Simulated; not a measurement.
Geometry optimisation: input, command and trajectory.

```yaml
crystal:
  lattice:
    - [4.3227980014, 0.0, 0.0]
    - [-2.1613990007, 3.7436528847, 0.0]
    - [0.0, 0.0, 7.0368]
  atoms:
    - { symbol: Li, position: [0.3333333333, 0.6666666667, 0.0] }
    - { symbol: Li, position: [0.6666666667, 0.3333333333, 0.5] }
    - { symbol: B, position: [0.3333333333, 0.6666666667, 0.573] }
    - { symbol: B, position: [0.6666666667, 0.3333333333, 0.073] }
    - { symbol: H, position: [0.3333333333, 0.6666666667, 0.415] }
    - { symbol: H, position: [0.6666666667, 0.3333333333, 0.915] }
    - { symbol: H, position: [0.2025, 0.405, 0.626] }
    - { symbol: H, position: [0.7975, 0.2025, 0.126] }
    - { symbol: H, position: [0.595, 0.7975, 0.626] }
    - { symbol: H, position: [0.7975, 0.595, 0.126] }
    - { symbol: H, position: [0.2025, 0.7975, 0.626] }
    - { symbol: H, position: [0.405, 0.2025, 0.126] }
basis:
  ecutwfc: 420
kpoints:
  mp_grid: { grid: [6, 6, 4] }
hamiltonian:
  xc: pbe
scf:
  occupations: { method: gaussian, width: 0.1 }
  lower_state_search: "off"
output:
  forces: true
  stress: true
  eigenvalues: true
relax:
  adjacent_minimum: "off"
  f_tol: 0.04
  max_steps: 70
  cell: { stress_tol: 0.4 }
```

```bash
dft run input.yaml --threads 1 --pin off --max-ram 2560MiB --backend cpu --events-out ev --progress --plain --runs-dir out
```

All numbers below come from DFT PBE, scalar-relativistic, plane waves, PAW.

Of 10 frames 9 are shown, positions in Å and forces in eV/Å; the SCF threshold varies from step to step. Steps run on the plane waves of an earlier cell, with a Pulay correction in the pressure. The basis is chosen afresh for the last frame, the zero of the energies, and at times for earlier ones too; energy and pressure step there, also at an unchanged geometry.

```xyz
12
Lattice="4.3228 0.0000 0.0000 -2.1614 3.7437 0.0000 0.0000 0.0000 7.0368" Properties=species:S:1:pos:R:3:forces:R:3 pbc="T T T" step=1 free_energy_over_end_meV_per_atom=268.98 pressure_GPa=16.39
Li    0.0000    2.4958    0.0000    0.0000    0.0000    0.1364
Li    2.1614    1.2479    3.5184    0.0000    0.0000    0.1364
B     0.0000    2.4958    4.0321    0.0000    0.0000   -2.6332
B     2.1614    1.2479    0.5137    0.0000    0.0000   -2.6332
H     0.0000    2.4958    2.9203    0.0000    0.0000   -3.0288
H     2.1614    1.2479    6.4387    0.0000    0.0000   -3.0288
H     0.0000    1.5162    4.4050    0.0000   -5.2448    1.8419
H     3.0097    0.7581    0.8866    4.5421   -2.6224    1.8419
H     0.8483    2.9856    4.4050    4.5421    2.6224    1.8419
H     2.1614    2.2275    0.8866    0.0000    5.2448    1.8419
H    -0.8483    2.9856    4.4050   -4.5421    2.6224    1.8419
H     1.3131    0.7581    0.8866   -4.5421   -2.6224    1.8419
12
Lattice="4.1114 0.0000 0.0000 -2.0557 3.5606 0.0000 0.0000 0.0000 6.7784" Properties=species:S:1:pos:R:3:forces:R:3 pbc="T T T" step=2 free_energy_over_end_meV_per_atom=56.11 pressure_GPa=7.96
Li    0.0000    2.3737    0.0642    0.0000    0.0000    0.0821
Li    2.0557    1.1869    3.4534    0.0000    0.0000    0.0821
B     0.0000    2.3737    3.8691    0.0000    0.0000   -0.7867
B     2.0557    1.1869    0.4799    0.0000    0.0000   -0.7867
H     0.0000    2.3737    2.6933    0.0000    0.0000   -1.0552
H     2.0557    1.1869    6.0825    0.0000    0.0000   -1.0552
H     0.0000    1.3006    4.2668    0.0000   -1.7645    0.5866
H     2.9850    0.6503    0.8776    1.5281   -0.8822    0.5866
H     0.9293    2.9103    4.2668    1.5281    0.8822    0.5866
H     2.0557    2.2600    0.8776    0.0000    1.7645    0.5866
H    -0.9293    2.9103    4.2668   -1.5281    0.8822    0.5866
H     1.1264    0.6503    0.8776   -1.5281   -0.8822    0.5866
12
Lattice="4.1474 0.0000 0.0000 -2.0737 3.5918 0.0000 0.0000 0.0000 6.8456" Properties=species:S:1:pos:R:3:forces:R:3 pbc="T T T" step=3 free_energy_over_end_meV_per_atom=21.17 pressure_GPa=2.86
Li    0.0000    2.3945    0.2100    0.0000    0.0000    0.1149
Li    2.0737    1.1973    3.6328    0.0000    0.0000    0.1149
B     0.0000    2.3945    3.8805    0.0000    0.0000   -0.4314
B     2.0737    1.1973    0.4577    0.0000    0.0000   -0.4314
H     0.0000    2.3945    2.6719    0.0000    0.0000   -0.2974
H     2.0737    1.1973    6.0947    0.0000    0.0000   -0.2974
H     0.0000    1.2738    4.2857    0.0000   -0.5869    0.2047
H     3.0442    0.6369    0.8629    0.5082   -0.2934    0.2047
H     0.9705    2.9548    4.2857    0.5082    0.2934    0.2047
H     2.0737    2.3179    0.8629    0.0000    0.5869    0.2047
H    -0.9705    2.9548    4.2857   -0.5082    0.2934    0.2047
H     1.1032    0.6369    0.8629   -0.5082   -0.2934    0.2047
12
Lattice="4.1962 0.0000 0.0000 -2.0981 3.6341 0.0000 0.0000 0.0000 6.9270" Properties=species:S:1:pos:R:3:forces:R:3 pbc="T T T" step=4 free_energy_over_end_meV_per_atom=11.14 pressure_GPa=0.10
Li    0.0000    2.4227    0.4052    0.0000    0.0000    0.1552
Li    2.0981    1.2114    3.8686    0.0000    0.0000    0.1552
B     0.0000    2.4227    3.8840    0.0000    0.0000   -0.2127
B     2.0981    1.2114    0.4206    0.0000    0.0000   -0.2127
H     0.0000    2.4227    2.6584    0.0000    0.0000    0.0707
H     2.0981    1.2114    6.1219    0.0000    0.0000    0.0707
H     0.0000    1.2748    4.3017    0.0000   -0.0008   -0.0043
H     3.0922    0.6374    0.8382    0.0007   -0.0004   -0.0043
H     0.9941    2.9966    4.3017    0.0007    0.0004   -0.0043
H     2.0981    2.3592    0.8382    0.0000    0.0008   -0.0043
H    -0.9941    2.9966    4.3017   -0.0007    0.0004   -0.0043
H     1.1040    0.6374    0.8382   -0.0007   -0.0004   -0.0043
12
Lattice="4.2194 0.0000 0.0000 -2.1097 3.6541 0.0000 0.0000 0.0000 6.9960" Properties=species:S:1:pos:R:3:forces:R:3 pbc="T T T" step=5 free_energy_over_end_meV_per_atom=5.45 pressure_GPa=-0.52
Li    0.0000    2.4361    0.6034    0.0000    0.0000    0.1416
Li    2.1097    1.2180    4.1014    0.0000    0.0000    0.1416
B     0.0000    2.4361    3.8787    0.0000    0.0000   -0.0313
B     2.1097    1.2180    0.3807    0.0000    0.0000   -0.0313
H     0.0000    2.4361    2.6523    0.0000    0.0000    0.1343
H     2.1097    1.2180    6.1504    0.0000    0.0000    0.1343
H     0.0000    1.2817    4.3054    0.0000    0.1416   -0.0814
H     3.1094    0.6409    0.8074   -0.1226    0.0708   -0.0814
H     0.9997    3.0132    4.3054   -0.1226   -0.0708   -0.0814
H     2.1097    2.3724    0.8074    0.0000   -0.1416   -0.0814
H    -0.9997    3.0132    4.3054    0.1226   -0.0708   -0.0814
H     1.1100    0.6409    0.8074    0.1226    0.0708   -0.0814
12
Lattice="4.2255 0.0000 0.0000 -2.1128 3.6594 0.0000 0.0000 0.0000 7.0897" Properties=species:S:1:pos:R:3:forces:R:3 pbc="T T T" step=6 free_energy_over_end_meV_per_atom=1.40 pressure_GPa=-0.22
Li    0.0000    2.4396    0.8080    0.0000    0.0000    0.0077
Li    2.1128    1.2198    4.3528    0.0000    0.0000    0.0077
B     0.0000    2.4396    3.8917    0.0000    0.0000    0.1005
B     2.1128    1.2198    0.3468    0.0000    0.0000    0.1005
H     0.0000    2.4396    2.6724    0.0000    0.0000    0.1080
H     2.1128    1.2198    6.2173    0.0000    0.0000    0.1080
H     0.0000    1.2857    4.3157    0.0000    0.1031   -0.0719
H     3.1120    0.6429    0.7708   -0.0893    0.0515   -0.0719
H     0.9993    3.0165    4.3157   -0.0893   -0.0515   -0.0719
H     2.1128    2.3737    0.7708    0.0000   -0.1031   -0.0719
H    -0.9993    3.0165    4.3157    0.0893   -0.0515   -0.0719
H     1.1135    0.6429    0.7708    0.0893    0.0515   -0.0719
12
Lattice="4.2067 0.0000 0.0000 -2.1033 3.6431 0.0000 0.0000 0.0000 7.3399" Properties=species:S:1:pos:R:3:forces:R:3 pbc="T T T" step=7 free_energy_over_end_meV_per_atom=0.41 pressure_GPa=0.44
Li    0.0000    2.4287    0.9422    0.0000    0.0000   -0.0326
Li    2.1033    1.2144    4.6122    0.0000    0.0000   -0.0326
B     0.0000    2.4287    4.0147    0.0000    0.0000    0.1617
B     2.1033    1.2144    0.3448    0.0000    0.0000    0.1617
H     0.0000    2.4287    2.8079    0.0000    0.0000   -0.2120
H     2.1033    1.2144    6.4779    0.0000    0.0000   -0.2120
H     0.0000    1.2782    4.4238    0.0000   -0.0382    0.0277
H     3.0997    0.6391    0.7538    0.0331   -0.0191    0.0277
H     0.9964    3.0040    4.4238    0.0331    0.0191    0.0277
H     2.1033    2.3649    0.7538    0.0000    0.0382    0.0277
H    -0.9964    3.0040    4.4238   -0.0331    0.0191    0.0277
H     1.1070    0.6391    0.7538   -0.0331   -0.0191    0.0277
12
Lattice="4.1958 0.0000 0.0000 -2.0979 3.6337 0.0000 0.0000 0.0000 7.4633" Properties=species:S:1:pos:R:3:forces:R:3 pbc="T T T" step=8 free_energy_over_end_meV_per_atom=0.30 pressure_GPa=-0.11
Li    0.0000    2.4225    0.9467    0.0000    0.0000   -0.0060
Li    2.0979    1.2112    4.6783    0.0000    0.0000   -0.0060
B     0.0000    2.4225    4.0818    0.0000    0.0000   -0.0659
B     2.0979    1.2112    0.3502    0.0000    0.0000   -0.0659
H     0.0000    2.4225    2.8566    0.0000    0.0000    0.1261
H     2.0979    1.2112    6.5883    0.0000    0.0000    0.1261
H     0.0000    1.2743    4.5016    0.0000   -0.0251   -0.0181
H     3.0922    0.6372    0.7699    0.0217   -0.0125   -0.0181
H     0.9943    2.9965    4.5016    0.0217    0.0125   -0.0181
H     2.0979    2.3594    0.7699    0.0000    0.0251   -0.0181
H    -0.9943    2.9965    4.5016   -0.0217    0.0125   -0.0181
H     1.1036    0.6372    0.7699   -0.0217   -0.0125   -0.0181
12
Lattice="4.1977 0.0000 0.0000 -2.0989 3.6353 0.0000 0.0000 0.0000 7.4113" Properties=species:S:1:pos:R:3:forces:R:3 pbc="T T T" step=10 free_energy_over_end_meV_per_atom=0.00 pressure_GPa=0.00
Li    0.0000    2.4236    0.9255    0.0000    0.0000    0.0111
Li    2.0989    1.2118    4.6311    0.0000    0.0000    0.0111
B     0.0000    2.4236    4.0587    0.0000    0.0000   -0.0043
B     2.0989    1.2118    0.3531    0.0000    0.0000   -0.0043
H     0.0000    2.4236    2.8401    0.0000    0.0000   -0.0176
H     2.0989    1.2118    6.5458    0.0000    0.0000   -0.0176
H     0.0000    1.2729    4.4721    0.0000   -0.0066    0.0036
H     3.0954    0.6364    0.7665    0.0057   -0.0033    0.0036
H     0.9965    2.9989    4.4721    0.0057    0.0033    0.0036
H     2.0989    2.3624    0.7665    0.0000    0.0066    0.0036
H    -0.9965    2.9989    4.4721   -0.0057    0.0033    0.0036
H     1.1024    0.6364    0.7665   -0.0057   -0.0033    0.0036
```

Time: 64 s on 1 thread of Intel(R) Xeon(R) Processor @ 2.70GHz, on a shared host, peak memory 0.38 GiB.

The k mesh is coarse.